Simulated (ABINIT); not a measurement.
# InP (P6_3mc) in ABINIT: further runs

Aim: see how the results for InP move with the level of theory and the settings. Levels: LDA, PBE. Tasks: single point.

Everything below comes from runs of ABINIT 10.8.3 (patched build). Logs are shortened: lines on timing, memory, paths and dates and some standing lists are left out, and cuts for length are marked. The log counts tension as positive stress, the text compression.

### Step 1. The structure

It takes space group P6_3mc (No. 186, hexagonal). Conventional cell: a = 4.168 Å, b = 4.168 Å, c = 6.840 Å, α = 90.00°, β = 90.00°, γ = 120.00°. Around In (site symmetry 3m) lie 4 P at 2.55 to 2.56 Å. Around P (site symmetry 3m) lie 4 In at 2.55 to 2.56 Å.

Measurements of this composition are mostly on another form, of space group No. 216.

### Step 2. Single point, LDA

run.abi

```
pp_dirpath "./"
pseudos "In.LDA_PW-JTH.xml, P.LDA_PW-JTH.xml"

acell 3*1.0 Angstrom
rprim
     4.1681106533     0.0000000000     0.0000000000
    -2.0840553266     3.6096897115     0.0000000000
     0.0000000000     0.0000000000     6.8399900700
ntypat 2
znucl 49 15
natom 4
typat 1 1 2 2
xred
     0.3333333333     0.6666666667     0.0001962500
     0.6666666667     0.3333333333     0.5001962500
     0.3333333333     0.6666666667     0.3748047500
     0.6666666667     0.3333333333     0.8748047500

ecut 20.0
pawecutdg 40.0

kptopt 1
ngkpt 4 4 2
nshiftk 1
shiftk 0.0 0.0 0.0

ixc 7

nband 22
occopt 3
tsmear 0.05 eV

nstep 100
tolvrs 1.0e-9

iomode 3
prtwf 0
prtden 0
prteig 0
prtebands 0
enunit 2
prtvol 2
```

Potentials or basis: JTH PAW LDA v2.0.

Launch:

```console
> abinit run.abi > log 2>&1
```

run.abo:

```text
.Version 10.8.3 of ABINIT
 Symmetries : space group P6_3 m c (#186); Bravais hP (primitive hexag.)
================================================================================
 Values of the parameters that define the memory need of the present run
     intxc =       0    ionmov =       0      iscf =      17    lmnmax =      18
     lnmax =       6     mgfft =      54  mpssoang =       3    mqgrid =    3681
     natom =       4  nloc_mem =       2    nspden =       1   nspinor =       1
    nsppol =       1      nsym =      12    n1xccc =       1    ntypat =       2
    occopt =       3   xclevel =       1
       mpw =        2978          nfft =       55296          nkpt =           8
 PAW method is used; the additional fine FFT grid is defined by:
   mgfftf=        75    nfftf =    172800
================================================================================
================================================================================

--------------------------------------------------------------------------------
------------- Echo of variables that govern the present computation ------------
--------------------------------------------------------------------------------
 -outvars: echo values of preprocessed input variables --------
            acell      1.8897261259E+00  1.8897261259E+00  1.8897261259E+00 Bohr
              amu      1.14820000E+02  3.09737620E+01
             ecut      2.00000000E+01 Hartree
           enunit           2
              ixc           7
         kptrlatt        4    0    0      0    4    0      0    0    2
          kptrlen      2.58514159E+01
            natom           4
            nband          22
            ngfft          32      32      54
          ngfftdg          48      48      75
             nkpt           8
            nstep         100
             nsym          12
           ntypat           2
           occopt           3
        pawecutdg      4.00000000E+01 Hartree
           prtden           0
        prtebands           0
           prteig           0
           prtvol           2
            prtwf           0
            rprim      4.1681106533E+00  0.0000000000E+00  0.0000000000E+00
                      -2.0840553266E+00  3.6096897115E+00  0.0000000000E+00
                       0.0000000000E+00  0.0000000000E+00  6.8399900700E+00
          spgroup         186
           tolvrs      1.00000000E-09
           tsmear      1.83746611E-03 Hartree
            typat      1  1  2  2
           useylm           1
           xangst      3.3332672812E-11  2.4064598077E+00  1.3423480512E-03
                       2.0840553267E+00  1.2032299038E+00  3.4213373831E+00
                       3.3332672812E-11  2.4064598077E+00  2.5636607682E+00
[... 292 lines left out ...]
 kpt#   6, nband= 22, wtk=  0.18750, kpt=  0.2500  0.0000  0.5000 (reduced coord)
  -9.91889   -9.91885   -9.78092   -9.78087   -9.77507   -9.77506   -9.68877   -9.68876
  -9.67160   -9.67158   -5.90874   -5.90872    0.09201    0.09202    2.39792    2.39793
   3.12840    3.12841    6.62757    6.62758    8.26072    8.26072
 kpt#   7, nband= 22, wtk=  0.09375, kpt=  0.5000  0.0000  0.5000 (reduced coord)
  -9.95862   -9.95860   -9.76862   -9.76856   -9.75342   -9.75341   -9.69062   -9.69061
  -9.65941   -9.65940   -5.11569   -5.11566   -1.39557   -1.39556    2.55081    2.55084
   2.61575    2.61577    5.93962    5.93962    7.53703    7.53704
 kpt#   8, nband= 22, wtk=  0.18750, kpt=  0.2500  0.2500  0.5000 (reduced coord)
  -9.94756   -9.94754   -9.76743   -9.76739   -9.75768   -9.75765   -9.69034   -9.69033
  -9.66956   -9.66954   -5.14435   -5.14432   -1.08893   -1.08892    1.59169    1.59170
   2.75558    2.75561    6.82380    6.82381    8.79747    8.79749
 Total charge density [el/Bohr^3]
)     Maximum=    3.7253E+00  at reduced coord.    0.3333    0.6667    0.0000
)Next maximum=    3.6714E+00  at reduced coord.    0.6667    0.3333    0.5067
)     Minimum=   -1.7444E-02  at reduced coord.    0.3333    0.6667    0.3733
)Next minimum=   -1.6529E-02  at reduced coord.    0.6667    0.3333    0.8800
   Integrated=    3.6000E+01

--- !EnergyTerms
iteration_state     : {dtset: 1, }
comment             : Components of total free energy in Hartree
kinetic             :  3.30039309716012E+01
hartree             :  4.78733073064808E+01
xc                  : -1.94718466764897E+01
Ewald energy        : -8.89734515418522E+01
psp_core            :  2.57069342564314E+00
local_psp           : -1.30985328975803E+02
PAW spherical_terms :  2.61867733595225E+01
internal            : -1.29795922130897E+02
'-kT*entropy'       : -3.21961507446835E-05
total_energy        : -1.29795954327048E+02
total_energy_eV     : -3.53192784635900E+03
...

--- !EnergyTermsDC
iteration_state     : {dtset: 1, }
comment             : '"Double-counting" decomposition of free energy'
band_energy         : -7.32561652671226E+00
Ewald energy        : -8.89734515418522E+01
psp_core            :  2.57069342564314E+00
xc_dc               : -5.30221040451108E+01
PAW spherical_terms :  1.69545616553669E+01
internal            : -1.29795917032665E+02
'-kT*entropy'       : -3.21961507446835E-05
total_energy_dc     : -1.29795949228816E+02
total_energy_dc_eV  : -3.53192770762905E+03
...

--- !EnergyTermsWithPAWCore
iteration_state     : {dtset: 1, }
comment             : 'Components of total free energy, including PAW core contributions'
Total energy        : -1.24351584577827E+04
Total energy DC     : -1.24351584526845E+04
Total energy (eV)   : -3.38377899824702E+05
Total energy DC (eV): -3.38377899685972E+05
...

 Cartesian components of stress tensor (hartree/bohr^3)
  sigma(1 1)=  9.65016691E-05  sigma(3 2)=  0.00000000E+00
  sigma(2 2)=  9.65016692E-05  sigma(3 1)=  0.00000000E+00
  sigma(3 3)=  1.16554481E-04  sigma(2 1)= -5.26097204E-14

-Cartesian components of stress tensor (GPa)         [Pressure= -3.0358E+00 GPa]
- sigma(1 1)=  2.83917713E+00  sigma(3 2)=  0.00000000E+00
- sigma(2 2)=  2.83917713E+00  sigma(3 1)=  0.00000000E+00
- sigma(3 3)=  3.42915121E+00  sigma(2 1)= -1.54783141E-09

== END DATASET(S) ==============================================================
================================================================================

 -outvars: echo values of variables after computation  --------
            acell      1.8897261259E+00  1.8897261259E+00  1.8897261259E+00 Bohr
           etotal     -1.2979594923E+02
            fcart     -4.7004964220E-29  1.2903041758E-27  3.2510631418E-04
                       2.1365892827E-29 -1.2755014511E-27  3.2510631418E-04
                       4.2731785655E-30 -2.4671207952E-30 -3.2510631418E-04
                       2.1365892827E-29 -1.2335603976E-29 -3.2510631418E-04
            rprim      4.1681106533E+00  0.0000000000E+00  0.0000000000E+00
                      -2.0840553266E+00  3.6096897115E+00  0.0000000000E+00
                       0.0000000000E+00  0.0000000000E+00  6.8399900700E+00
           strten      9.6501669103E-05  9.6501669192E-05  1.1655448058E-04
                       0.0000000000E+00  0.0000000000E+00 -5.2609720366E-14
           xangst      3.3332672812E-11  2.4064598077E+00  1.3423480512E-03
                       2.0840553267E+00  1.2032299038E+00  3.4213373831E+00
                       3.3332672812E-11  2.4064598077E+00  2.5636607682E+00
                       2.0840553267E+00  1.2032299038E+00  5.9836558032E+00
             xred      3.3333333333E-01  6.6666666667E-01  1.9625000000E-04
                       6.6666666667E-01  3.3333333333E-01  5.0019625000E-01
                       3.3333333333E-01  6.6666666667E-01  3.7480475000E-01
                       6.6666666667E-01  3.3333333333E-01  8.7480475000E-01
 Calculation completed.
```

Wall time 15 s (1 thread of Arm Neoverse V1, shared host); peak memory 0.11 GiB.

Results:

```
Free energy                                           : -3531.9277 eV
Largest force                                         : 0.017 eV/Å
Band gap on the k mesh                                : 0.39 eV, direct
Valence electrons inside the program's atomic spheres : In 11.24, 11.26; P 1.59, 1.56
```

Forces on the atoms (eV/Å):
```
In   0.000  0.000  0.017
In   0.000  0.000  0.017
P    0.000  0.000 -0.017
P    0.000  0.000 -0.017
```

Levels at points of the mesh, in eV from the valence-band top:
```
           k point  band 16  band 17  band 18  band 19  band 20  band 21
(0.00, 0.00, 0.00)    -0.11     0.00     0.00     0.39     0.97     3.79
(0.50, 0.00, 0.00)    -2.33    -1.97    -1.01     1.67     2.32     3.53
(0.00, 0.00, 0.50)    -0.57    -0.57    -0.57     1.54     1.54     4.40
(0.50, 0.00, 0.50)    -1.83    -1.76    -1.76     1.56     1.56     3.16
```

Caveat: the k mesh is coarse (spacing up to 0.46 Å⁻¹), so the values aren't converged; the cutoff is too short for stress, so the log's stress isn't used; spin-orbit coupling is left out, which moves the levels of the heavy elements.

### Step 3. Single point, PBE

run.abi

```
# Pseudopotentials
pp_dirpath "./"
pseudos "In.GGA_PBE-JTH.xml, P.GGA_PBE-JTH.xml"

# Structure
acell 4.1681106533 4.1681106532 6.83999007 Angstrom
rprim
     1.0000000000     0.0000000000     0.0000000000
    -0.5000000000     0.8660254038     0.0000000000
     0.0000000000     0.0000000000     1.0000000000
ntypat 2
znucl 49 15
natom 4
typat 1 1 2 2
xred
     0.3333333333     0.6666666667     0.0001962500
     0.6666666667     0.3333333333     0.5001962500
     0.3333333333     0.6666666667     0.3748047500
     0.6666666667     0.3333333333     0.8748047500

# Plane-wave basis
ecut 22.0
pawecutdg 44.0

# k points
kptopt 1
ngkpt 4 4 2
nshiftk 1
shiftk 0.0 0.0 0.0

# Exchange and correlation
ixc 11

# Bands and occupations
nband 22
occopt 3
tsmear 0.00183747

# SCF cycle
nstep 100
tolvrs 1.0e-9

# Output
iomode 3
prtwf 0
prtden 0
prteig 0
prtebands 0
enunit 2
prtvol 2
```

Potentials or basis: JTH PAW PBE v2.0.

Launch:

```console
> abinit run.abi > log 2>&1
```

It took 23 s on 1 thread of Arm Neoverse V1, shared host; peak memory 0.14 GiB.

Results (log left out):

```
Free energy                                           : -3522.2485 eV
Pressure                                              : 1.7 GPa
Largest force                                         : 0.022 eV/Å
Band gap on the k mesh                                : 0.63 eV, direct
Valence electrons inside the program's atomic spheres : In 11.23; P 1.55
```

Forces in eV/Å, atoms in the order of the input:
```
In   0.000  0.000  0.022
In   0.000  0.000  0.022
P    0.000  0.000 -0.022
P    0.000  0.000 -0.022
```

Stress tensor (GPa, compression positive):
```
1.92 0.00 0.00
0.00 1.92 0.00
0.00 0.00 1.35
```

Levels at points of the mesh, in eV from the valence-band top:
| k point | band 16 | band 17 | band 18 | band 19 | band 20 | band 21 |
| --- | --- | --- | --- | --- | --- | --- |
| (0.00, 0.00, 0.00) | -0.11 | 0.00 | 0.00 | 0.63 | 1.17 | 3.93 |
| (0.50, 0.00, 0.00) | -2.29 | -1.92 | -0.99 | 1.85 | 2.49 | 3.67 |
| (0.00, 0.00, 0.50) | -0.56 | -0.56 | -0.56 | 1.74 | 1.74 | 4.53 |
| (0.50, 0.00, 0.50) | -1.78 | -1.73 | -1.73 | 1.75 | 1.75 | 3.30 |

Caveat: the k mesh is coarse (spacing up to 0.46 Å⁻¹), so the values aren't converged; spin-orbit coupling is left out, which moves the levels of the heavy elements.

### Step 4. Single point, LDA

run.abi

```
# Pseudopotentials
pp_dirpath "./"
pseudos "In.LDA_PW-JTH.xml, P.LDA_PW-JTH.xml"

# Structure
acell 3*1.0
rprim
     7.8765875919     0.0000000000     0.0000000000
    -3.9382937958     6.8213249496     0.0000000000
     0.0000000000     0.0000000000    12.9257079275
ntypat 2
znucl 49 15
natom 4
typat 1 1 2 2
xred
     0.3333333333     0.6666666667     0.0001962500
     0.6666666667     0.3333333333     0.5001962500
     0.3333333333     0.6666666667     0.3748047500
     0.6666666667     0.3333333333     0.8748047500

# Plane-wave basis
ecut 20.0
pawecutdg 40.0

# k points
kptopt 1
ngkpt 3 3 2
nshiftk 1
shiftk 0.0 0.0 0.0

# Exchange and correlation
ixc 7

# Bands and occupations
nband 22
occopt 3
tsmear 0.00183747

# SCF cycle
nstep 100
tolvrs 1.0e-9

# Output
iomode 3
prtwf 0
prtden 0
prteig 0
prtebands 0
```

Potentials or basis: JTH PAW LDA v2.0.

Launch:

```console
> abinit run.abi > log 2>&1
```

Wall time 13 s (1 thread of Arm Neoverse V1, shared host); peak memory 0.11 GiB.

It converged, with:

| Quantity | Value |
| --- | --- |
| Free energy | -3531.6192 eV |
| Largest force | 0.062 eV/Å |
| Band gap on the k mesh | 0.37 eV, direct |
| Valence electrons inside the program's atomic spheres | In 11.24, 11.25; P 1.59, 1.57 |

Forces in eV/Å, atoms in the order of the input:
```
In   0.000  0.000  0.062
In   0.000  0.000  0.062
P    0.000  0.000 -0.062
P    0.000  0.000 -0.062
```

Levels at points of the mesh, in eV from the valence-band top:
```tsv
k point	band 15	band 16	band 17	band 18	band 19	band 20	band 21	band 22
(0.00, 0.00, 0.00)	-1.04	-0.12	0.00	0.00	0.37	0.93	3.76	3.78
(0.00, 0.00, 0.50)	-0.57	-0.57	-0.57	-0.57	1.50	1.50	4.37	4.37
```

Caveat: the k mesh is coarse (spacing up to 0.58 Å⁻¹), so the values aren't converged; the cutoff is too short for stress, so the log's stress isn't used; spin-orbit coupling is left out, which moves the levels of the heavy elements.

### Step 5. Overview

```csv
level,potentials or basis,k mesh,cutoff (eV),fine-grid cutoff,gap on the mesh (eV),largest force (eV/Å)
LDA,JTH PAW LDA v2.0,4 × 4 × 2,544,1088.46 eV,0.39,0.02
PBE,JTH PAW PBE v2.0,4 × 4 × 2,599,1197.3 eV,0.63,0.02
LDA,JTH PAW LDA v2.0,3 × 3 × 2,544,1088.46 eV,0.37,0.06
```

Alike in all rows: task single point; no spin polarisation; cell as given; smearing fermi-dirac 0.05 eV; the mesh is coarse, so values aren't converged.

Caveats: all runs use coarse meshes; spin-orbit coupling is left out, which moves the levels of the heavy elements.

Absolute energies hang on the potentials; compare differences alone.
